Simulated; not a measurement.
# HfTe2 (P-3m1): further runs

Aim: see how the results for HfTe2 move with the level of theory and the settings. Levels: PBE, revPBE+D3(BJ)+ATM+U. Tasks: single point, relaxation of cell and atoms.

All numbers are computed with an electronic-structure code; they aren't measurements. Logs are shortened: lines on timing, memory, paths and dates and some standing lists are left out, and cuts for length are marked.

**1. Starting point**

The structure is trigonal, space group P-3m1 (No. 164). The conventional cell has a = 3.992 Å, b = 3.992 Å, c = 7.032 Å, α = 90.00°, β = 90.00°, γ = 120.00°. Around Hf (site symmetry -3m) lie 6 Te at 2.89 Å. Around Te (site symmetry 3m) lie 3 Hf at 2.89 Å.

The cell is a database's computed one.

**2. Single point, PBE**

The input, input.yaml:

```yaml
crystal:
  lattice:
    - [3.9924001523, 0.0, 0.0]
    - [-1.9962000762, 3.457519954, 0.0]
    - [0.0, 0.0, 7.03236271]
  atoms:
    - { symbol: Hf, position: [0.0, 0.0, 0.0] }
    - { symbol: Te, position: [0.6666666667, 0.3333333333, 0.75269935] }
    - { symbol: Te, position: [0.3333333333, 0.6666666667, 0.24730065] }
kpoints:
  mp_grid: { grid: [3, 3, 2] }
scf:
  occupations: { method: fermi_dirac, width: 0.03 }
hamiltonian:
  xc: pbe
  pseudopotentials: { kind: all_electron, lapw: { basis_error: 0.003 } }
output:
  forces: true
  stress: true
  eigenvalues: true
```

Potentials or basis: all-electron LAPW, scalar-relativistic.

On the command line:

```bash
$ dft run input.yaml --threads 2 --pin off --max-ram 5120MiB --backend cpu --events-out ev --progress --plain --runs-dir out
```

Log:

```text
Warning: RAYON_NUM_THREADS=2 ignored (pool sized by the plan → 2); use --threads N
LAPW: plane waves up to 7.512 Å⁻¹, error target 3.0e-3 eV per atom; small_component_spin mean_spin; Te in spheres of 1.407 Å, 24 of its electrons in bands, Dirac shells []; Hf in spheres of 1.481 Å, 36 of its electrons in bands, Dirac shells [] (how accurate: hamiltonian.pseudopotentials.lapw.basis_error, Limitations)
Engine: dft, x86_64-unknown-linux-gnu
Pseudopotentials: kind: all_electron
Pseudopotential: Hf, LAPW, valence charge 36, lapw/all_electron/scalar/gaussian/Hf, Koelling and Harmon's equation, gaussian nucleus
Pseudopotential: Te, LAPW, valence charge 24, lapw/all_electron/scalar/gaussian/Te, Koelling and Harmon's equation, gaussian nucleus
Functional definition: PBE
  parameter kappa = 0.804
  parameter beta = 0.06672455060314922
  exchange = pbe_x(kappa = kappa, mu = beta*pi^2/3)
  correlation = pbe_c(beta = beta)
Crystal: 3 atoms, lattice volume = 97.073 Å³
Basis set: ecut = 214.98510861062422 eV, 713 PW (Γ), exchange–correlation at level 2
Bands: 51, of which v1, the nominal top of the filled ones, is band 42 counted from 1 (41 counted from 0)
Symmetry: 12 space group operations
Space group: P-3m1 (ITA 164), of the structure as read, at distance tolerance 4.6e-5 Å
k-points: 6 of 18
Non-local potential: Hf, projectors of the file, none
Non-local potential: Te, projectors of the file, none
Initial density: superposition of atomic densities (chi_scale 0.1, normalization cell, long waves kept (reshape's long-wave potential 0.21 eV rms))
Initial wavefunctions: plane waves of lowest kinetic energy (no species holds an atomic orbital)
Functional: x = pbe(κ = 0.804, μ = 0.2195149727645171), c = pbe(β = 0.06672455060314922)
iter 1 solved again at ethr=1.31e-3 eV; its pass at ethr=1.00e-1 eV (dr2=1.10e0 eV) is discarded
SCF iter   1: F=—  HF=-780021.352034 eV  |F-HF|=—  |Δ(HF+E_count)|=         —  Δρ=2.66e-2  dr2=1.10e0  ethr=1.31e-3  ⟨swp⟩=2.0  Hψ=1925  notcnv=0
preconditioner: auto → LDOS  [insulator: Δε(μ)=0.232 eV  Ē_g=12.360 eV  σ=0.030 eV  W_gap=0.95  n_scr=34 (ndim 8)  ℏωp=20.6 eV  f_vac=0.160  D(μ)=0.52/eV (n_scr^D=2)  ε∞_Penn≈3.8  β→1.0]
SCF iter   2: F=—  HF=-780021.273500 eV  |F-HF|=—  |Δ(HF+E_count)|=   7.85e-2  Δρ=1.27e-2  dr2=2.57e-1  ethr=1.31e-3  ⟨swp⟩=3.0  Hψ=993  notcnv=0
SCF iter   3: F=—  HF=-780021.126321 eV  |F-HF|=—  |Δ(HF+E_count)|=   1.47e-1  Δρ=6.15e-3  dr2=7.82e-2  ethr=3.06e-4  ⟨swp⟩=3.0  Hψ=977  notcnv=0
SCF iter   4: F=—  HF=-780021.061981 eV  |F-HF|=—  |Δ(HF+E_count)|=   6.43e-2  Δρ=2.70e-3  dr2=1.18e-2  ethr=9.31e-5  ⟨swp⟩=2.0  Hψ=940  notcnv=0
iter 5 solved again at ethr=5.21e-7 eV; its pass at ethr=1.40e-5 eV (dr2=4.38e-4 eV) is discarded
SCF iter   5: F=—  HF=-780021.057565 eV  |F-HF|=—  |Δ(HF+E_count)|=         —  Δρ=6.13e-4  dr2=4.36e-4  ethr=5.21e-7  ⟨swp⟩=2.0  Hψ=1542  notcnv=0
the basis was enlarged: its passes take 91.9 KiB over the memory plan, 2 of 2 planned eigensolver slots
SCF iter   6: F=—  HF=-780021.057638 eV  |F-HF|=—  |Δ(HF+E_count)|=   7.32e-5  Δρ=2.51e-4  dr2=1.19e-4  ethr=5.19e-7  ⟨swp⟩=2.7  Hψ=914  notcnv=0
SCF iter   7: F=—  HF=-780021.057656 eV  |F-HF|=—  |Δ(HF+E_count)|=   1.76e-5  Δρ=8.54e-5  dr2=1.55e-5  ethr=1.42e-7  ⟨swp⟩=2.2  Hψ=909  notcnv=0
SCF iter   8: F=—  HF=-780021.057656 eV  |F-HF|=—  |Δ(HF+E_count)|=   7.10e-9  Δρ=2.73e-5  dr2=1.67e-6  ethr=1.84e-8  ⟨swp⟩=2.0  Hψ=908  notcnv=0
SCF iter   9: F=-780021.057656 eV  HF=-780021.057656 eV  |F-HF|=4.81e-8  |Δ(HF+E_count)|=   6.42e-7  Δρ=7.58e-6  dr2=8.11e-8  ethr=1.99e-9  ⟨swp⟩=3.0  Hψ=917  notcnv=0
SCF 1 converged in 9 iterations: F = -780021.057656 eV  dr2 = 8.11e-8
SCF converged after 9 iterations
Free energy (F): -780021.057656 eV
Harris-Foulkes:  -780021.057656 eV  (|F-HF|=4.81e-8)
Internal energy: -780021.036445 eV  (E = F + TS)
E sigma→0 (E₀):  -780021.047051 eV
Entropy (-TS):   -0.021211 eV (-7.070 meV/atom)
Fermi energy:    11.833278 eV
--- Per-component energies (eV) ---
  E_band       = -4284.178991
  E_kinetic    = 846991.840944
  E_xc         = -17998.046580
  E_electrostatic = -1609014.830809  (all electrons and nuclei)
  E_smearing   = -0.021211  (= −TS)
  E_closure    = 0.000000  (closes the sum)
  E_atoms      = -780005.392605  (free atoms, spherical and without spin; not in F)
  Σ components = -780021.057656   (vs F -780021.057656, Δ=0.00e0)
  Basis errors (estimates in eV, not in F): energy 1.2e-3 per atom: plane waves 1.1e-3 (6.4e-4 summed), levels above the bands 4.0e-110, relativity 7.0e-8, radial functions 9.9e-5, core shells 9.2e-7; eigenvalues (radial functions only) 4.3e-6; not estimated: angular momenta, meshes, grids; target (lapw.basis_error) 3.0e-3; muffin-tin radii Te 1.407 Å, Hf 1.481 Å
--- Forces (eV/Å), atoms counted from 1 ---
  atom   1  Hf     0.00000000     0.00000000     0.00000000
  atom   2  Te     0.00000000    -0.00000000    -0.19288633
  atom   3  Te    -0.00000000     0.00000000     0.19288633
  max |Σ_I F_I| component: 2.89e-19 eV/Å
--- Stress (GPa, compression-positive) ---
        0.803466      -0.000000      -0.000000
       -0.000000       0.803466       0.000000
       -0.000000       0.000000       1.499877
  P = ⅓ Tr σ = 1.0356 GPa (10.356 kbar)
--- Band table (eV; the first three rows and the last of 6) ---
  k-point 0: bands = ["-190.6820", "-190.6733", "-190.6733", "-190.6495", "-190.6495", "-147.3323", "-147.3323", "-97.3789", "-97.3789", "-97.3789", "-97.3789", "-97.3592", "-97.3592", "-51.2001", "-24.7315", "-24.7315", "-24.7282", "-24.7282", "-24.7090", "-24.7090", "-24.7080", "-24.7080", "-24.6983", "-24.6974", "-19.8580", "-19.7905", "-19.7905", "-1.1931", "-1.1797", "-1.1727", "-1.1727", "-1.1630", "-1.1630", "-1.1581", "-0.4067", "0.8799", "6.7396", "9.4881", "9.4881", "11.4422", "11.9499", "11.9499", "12.5332", "12.5884", "12.5884", "15.6728", "15.6728", "15.8118", "16.0529", "18.9473", "18.9473"]
  k-point 1: bands = ["-190.6820", "-190.6733", "-190.6733", "-190.6495", "-190.6495", "-147.3323", "-147.3323", "-97.3789", "-97.3789", "-97.3789", "-97.3789", "-97.3592", "-97.3592", "-51.2001", "-24.7318", "-24.7318", "-24.7279", "-24.7279", "-24.7087", "-24.7087", "-24.7082", "-24.7082", "-24.6979", "-24.6977", "-19.8580", "-19.7905", "-19.7905", "-1.1934", "-1.1807", "-1.1727", "-1.1727", "-1.1630", "-1.1630", "-1.1580", "-0.2202", "0.5711", "7.7450", "9.4746", "9.5233", "9.5233", "11.8198", "11.8198", "12.5747", "12.5747", "12.9982", "15.9932", "15.9932", "16.2639", "17.7272", "18.9361", "18.9361"]
  k-point 2: bands = ["-190.6820", "-190.6733", "-190.6733", "-190.6495", "-190.6495", "-147.3323", "-147.3323", "-97.3790", "-97.3790", "-97.3790", "-97.3789", "-97.3592", "-97.3592", "-51.1991", "-24.7310", "-24.7287", "-24.7287", "-24.7254", "-24.7104", "-24.7097", "-24.7086", "-24.7070", "-24.6964", "-24.6956", "-19.8458", "-19.8387", "-19.8013", "-1.1891", "-1.1781", "-1.1746", "-1.1737", "-1.1643", "-1.1619", "-1.1596", "0.5305", "1.0734", "7.4592", "8.2472", "8.4135", "9.5578", "10.2786", "10.4863", "11.9417", "13.8663", "13.9527", "15.5637", "16.0056", "16.6643", "17.2383", "18.4490", "19.5060"]
  k-point 5: bands = ["-190.6820", "-190.6733", "-190.6733", "-190.6495", "-190.6495", "-147.3323", "-147.3323", "-97.3790", "-97.3790", "-97.3790", "-97.3790", "-97.3592", "-97.3592", "-51.1986", "-24.7308", "-24.7271", "-24.7271", "-24.7257", "-24.7100", "-24.7100", "-24.7085", "-24.7085", "-24.6951", "-24.6951", "-19.8370", "-19.8370", "-19.8352", "-1.1871", "-1.1764", "-1.1764", "-1.1680", "-1.1680", "-1.1679", "-1.1555", "1.1753", "1.1753", "7.4985", "7.8847", "7.8847", "8.9232", "9.6609", "9.6609", "13.1837", "13.5431", "13.5431", "15.9108", "15.9108", "17.4987", "17.8618", "17.8618", "17.9608"]
```

Wall time 3.2 s (2 threads of Intel Xeon Platinum 8488C (Sapphire Rapids), shared host); peak memory 0.35 GiB.

What came out:

```yaml
Free_energy: -780021.0577 eV
Pressure: 1.0 GPa
Largest_force: 0.193 eV/Å
Band_gap_on_the_k_mesh: none (metal or under the smearing width)
```

Forces on the atoms (eV/Å):
```
Hf   0.000  0.000  0.000
Te   0.000  0.000 -0.193
Te   0.000  0.000  0.193
```

Stress tensor (GPa, compression positive):
```
0.80 0.00 0.00
0.00 0.80 0.00
0.00 0.00 1.50
```

Levels at points of the mesh, in eV from the Fermi level:
| k point | band 40 | band 41 | band 42 | band 43 | band 44 | band 45 |
| --- | --- | --- | --- | --- | --- | --- |
| (0.00, 0.00, 0.00) | -0.39 | 0.12 | 0.12 | 0.70 | 0.76 | 0.76 |
| (0.00, 0.00, -0.50) | -2.31 | -0.01 | -0.01 | 0.74 | 0.74 | 1.16 |

Caveat: the k mesh is coarse (spacing up to 0.61 Å⁻¹), so the values aren't converged; this functional lacks dispersion, which binds the layers, so the pressure and a relaxed spacing across them are unreliable.

**3. Relaxation of cell and atoms, revPBE+D3(BJ)+ATM+U, spin-orbit coupling, no magnetisation**

The input, input.yaml:

```yaml
crystal:
  lattice:
    - [3.9924001523, 0.0, 0.0]
    - [-1.9962000762, 3.457519954, 0.0]
    - [0.0, 0.0, 7.03236271]
  atoms:
    - { symbol: Hf, position_ang: [0.0, 0.0, 0.0] }
    - { symbol: Te, position_ang: [1.9962000763, 1.1525066512, 5.2932548408] }
    - { symbol: Te, position_ang: [-2.0e-10, 2.3050133028, 1.7391078692] }
kpoints:
  mp_grid: { grid: [5, 5, 2] }
scf:
  occupations: { method: fermi_dirac, width: 0.05 }
hamiltonian:
  xc: revpbe
  dispersion: d3bjatm
  pseudopotentials: { kind: all_electron, lapw: { basis_error: 0.0005 } }
  hubbard:
    sites: [{ species: Hf, l: d, u_eff: 7 }]
    double_counting: fll
    projectors: atomic
magnetization:
  noncollinear: true
  spin_orbit: true
output:
  forces: true
  stress: true
relax:
  f_tol: 0.01
  max_steps: 60
  cell: {}
```

Potentials or basis: all-electron LAPW, relativistic spinors.

On the command line:

```bash
$ dft run input.yaml --threads 2 --pin off --max-ram 5120MiB --backend cpu --events-out ev --progress --plain --runs-dir out
```

It took 5 min on 2 threads of Intel Xeon Platinum 8488C (Sapphire Rapids), shared host; peak memory 0.9 GiB.

These settings aren't checked as converged (typed here: kpoints.mp_grid.grid = 5 × 5 × 2): the numbers below hold their error.

What came out:

```
Free energy                            : -780695.8527 eV
Relaxed volume                         : 33.77 Å³/atom
Relaxed cell                           : a = 4.295 Å, b = 4.295 Å, c = 6.341 Å, α = 90.00°, β = 90.00°, γ = 120.00°
Space group after relaxing (to 0.05 Å) : P-3m1 (No. 164)
Energy gained by relaxing              : 112.1 meV/atom
Ionic steps                            : 6
Pressure after relaxing                : 0.0 GPa
Largest force after relaxing           : 0.005 eV/Å
Band gap on the k mesh                 : 1.18 eV
```

Caveat: the k mesh is coarse (spacing up to 0.45 Å⁻¹), so the values aren't converged; an odd mesh through Γ misses points on the zone boundary, where band edges often lie; the U is typed as a test and isn't derived for this compound.
